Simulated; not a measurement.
TiO2:

```
Ti O
1.0
     2.70603   -2.70666    0.00000
     2.70603    2.70666    0.00000
    -2.63353    0.00000    4.79664
Ti O
2 4
Direct
  0.86589 0.13411 0.75000
  0.13411 0.86589 0.25000
  0.08876 0.33122 0.16715
  0.91124 0.66878 0.83285
  0.66878 0.91124 0.33285
  0.33122 0.08876 0.66715
```

The cell is a database's computed one.

Base run:

- Program: an electronic-structure code
- Functional: PBE
- Potentials or basis: all-electron LAPW, scalar-relativistic
- Cutoff: 384 eV (chosen from the basis error)
- Basis error allowed: 0.002 eV/atom
- k mesh: 8 × 8 × 6
- Occupations: fermi-dirac, width 0.05 eV
- Spin: no spin polarisation

Its results: band gap on the k mesh 2.07 eV, indirect (least direct gap 2.41 eV); pressure -1.6 GPa; largest force 0.126 eV/Å.

Problem. The run is repeated on the same cell with these changes: functional from PBE to r2SCAN. What comes out?

Solution. Band gap on the k mesh 2.44 eV, indirect (least direct gap 2.79 eV); pressure -6.5 GPa; largest force 0.230 eV/Å.

r2SCAN gives the wider gap, since meta-GGAs in the generalised Kohn-Sham scheme recover part of the derivative discontinuity.

Wall time of the runs with 6 atoms in the input: r2SCAN band structure, 59 s; PBE band structure, 60 s. They ran on 4 threads of Intel Xeon at 2.7 GHz. This isn't a like-for-like benchmark. The hosts were shared with other jobs. The program was a development build.
